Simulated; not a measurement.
What is wrong with this input? (TiAl₃)

Intended: TiAl₃, r2SCAN, plane waves and PAW. The input:

```yaml
crystal:
  lattice:
    - [2.839677, 0.0, 0.0]
    - [0.0, 4.681264, 0.0]
    - [0.0, 0.0, 4.900742]
  atoms:
    - { symbol: Ti, position: [0.0, 0.5, 0.165916] }
    - { symbol: Al, position: [0.5, 0.5, 0.667271] }
    - { symbol: Al, position: [0.5, 0.0, 0.330912] }
    - { symbol: Al, position: [0.0, 0.0, 0.8359] }
basis:
  ecutwfc: 110
kpoints:
  mp_grid: { grid: [14, 10, 10] }
hamiltonian:
  xc: r2scan
scf:
  occupations: { method: gaussian, width: 0.1 }
  max_iter: 62
output:
  forces: true
  stress: true
  eigenvalues: true
```

Command:

```bash
dft run input.yaml --threads 1 --pin off --max-ram 2560MiB --backend cpu --events-out ev --progress --plain --runs-dir out
```

The program printed (HF is the Harris–Foulkes energy, dr2 the density residual in eV):

```text
Pseudopotential: Al, paw, valence charge 3, recommended cutoff 500 eV (meta_gga)
Crystal: 4 atoms, lattice volume = 65.147 Å³
Basis set: ecut = 110 eV, 185 PW (Γ), exchange–correlation on 40×72×72 points (64 copies of the dense FFT grid, shifted against one another)
Bands: 15, of which v1, the nominal top of the filled ones, is band 11 counted from 1 (10 counted from 0)
Symmetry: 4 space group operations
Space group: Pmm2 (ITA 25), of the structure as read, at distance tolerance 4.0e-5 Å
k-points: 288 of 1400 (time reversal used)
PAW frozen core: Ti, regenerated for the run's functional (the file was generated under x = pbe(κ = 0.804, μ = 0.2195), c = pbe(β = 0.0667))
PAW frozen core: Al, regenerated for the run's functional (the file was generated under x = pbe(κ = 0.804, μ = 0.2195), c = pbe(β = 0.0667))
Initial density: superposition of atomic densities, corrected by the library's trained network
SCF iter   1: HF=-4074.642220 eV  Δρ=2.53e-1  dr2=4.20e1  dr2_τ=3.43e0
SCF iter   2: HF=-4058.643320 eV  Δρ=1.34e-1  dr2=1.04e1  dr2_τ=1.77e-1
SCF iter   3: HF=-4053.945761 eV  Δρ=3.14e-2  dr2=2.03e0  dr2_τ=2.64e-2
SCF iter   4: HF=-4053.717802 eV  Δρ=5.81e-3  dr2=1.77e-2  dr2_τ=8.28e-3
   ...
SCF iter   7: HF=-4053.722812 eV  Δρ=6.27e-5  dr2=4.03e-6  dr2_τ=6.32e-8
SCF iter   8: HF=-4053.722813 eV  Δρ=2.23e-5  dr2=7.60e-7  dr2_τ=1.56e-8
SCF iter   9: F=-4053.722813 eV  HF=-4053.722813 eV  Δρ=2.44e-6  dr2=5.37e-9  dr2_τ=7.24e-11
SCF 1 converged in 9 iterations: F = -4053.722813 eV  dr2 = 5.37e-9
SCF converged after 9 iterations
Free energy (F): -4053.722813 eV
E sigma→0 (E₀):  -4053.717882 eV
Entropy (-TS):   -0.009861 eV (-2.465 meV/atom)
Fermi energy:    10.249828 eV
--- Forces (eV/Å), atoms counted from 1 ---
  atom   1  Ti     0.00000000     0.00000000     0.03333977
  atom   2  Al     0.00000000     0.00000000    -0.09603015
  atom   3  Al     0.00000000     0.00000000     0.26891377
  atom   4  Al     0.00000000     0.00000000    -0.20632054
--- Stress (GPa, compression-positive) ---
       20.325634       0.000000       0.000000
        0.000000      28.483830       0.000000
        0.000000       0.000000      29.758842
  P = ⅓ Tr σ = 26.1894 GPa (261.894 kbar)
```

Task: The run finished without an error. What is wrong all the same?

Result: The fault is a cutoff far under the potentials' need. The plane waves can't represent the pseudo-wavefunctions. The cure is the recommended cutoff.

Mended input, as a difference (which also takes the iteration limit of the reference run):

```diff
 basis:
-  ecutwfc: 110
+  ecutwfc: 500
 scf:
-  max_iter: 62
```

With the mended input the run converges and gives a largest force of 0.040 eV/Å, no gap. The faulty run's energy lay 18.23 eV per atom higher.

The mended run took 2 min on 1 thread of Intel(R) Xeon(R) Processor @ 2.50GHz (Skylake/Cascade Lake), on a shared host, peak memory 0.76 GiB.

This form isn't the usual stable structure of the compound.